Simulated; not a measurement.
**An input for Pd**

We look at Pd: a measured crystal structure (space group Fm-3m), with 1 atom per cell. Source: COD entry 1011108; it may be a high-temperature, high-pressure or metastable form.

Theory: DFT, PBE, PAW, plane waves, scalar-relativistic.

```yaml
crystal:
  lattice:
    - [0.0, 1.979, 1.979]
    - [1.979, 0.0, 1.979]
    - [1.979, 1.979, 0.0]
  atoms:
    - { symbol: Pd, position: [0.0, 0.0, 0.0] }
hamiltonian:
  xc: pbe
  pseudopotentials: { kind: paw }
basis:
  ecutwfc: 420
kpoints:
  mp_grid: { grid: [12, 12, 12] }
scf:
  occupations: { method: fermi_dirac, width: 0.1 }
  lower_state_search: "off"
  n_extra_bands: 0
  max_iter: 80
output:
  forces: true
  stress: true
```

The run was started with:
```sh
dft run input.yaml --threads 2 --pin off --max-ram 5120MiB --backend cpu --events-out ev --progress --plain --runs-dir out
```

Machine: 2 threads of Arm Neoverse V2, with other jobs on the host.

Q: Does the program run this input?

A: No, it refuses it: inconsistent input (scf.n_extra_bands, scf.occupations.method): n_bands = 9 leaves no empty band above the 9 bands per channel that the deck's 18 electrons occupy, and the occupations search for the Fermi level (a smearing at a finite width, or tetrahedra): a level found among occupied bands alone can fill a metal as an insulator [...]

Q: What has to change?

A: The setting at fault is “0 bands beyond the filled ones”: with Fermi–Dirac smearing of 0.1 eV and the automatic number of bands the same cell converges in 6 iterations, with no gap on the k-mesh. Changes that cure it: 12 bands beyond the filled ones (6 iterations).
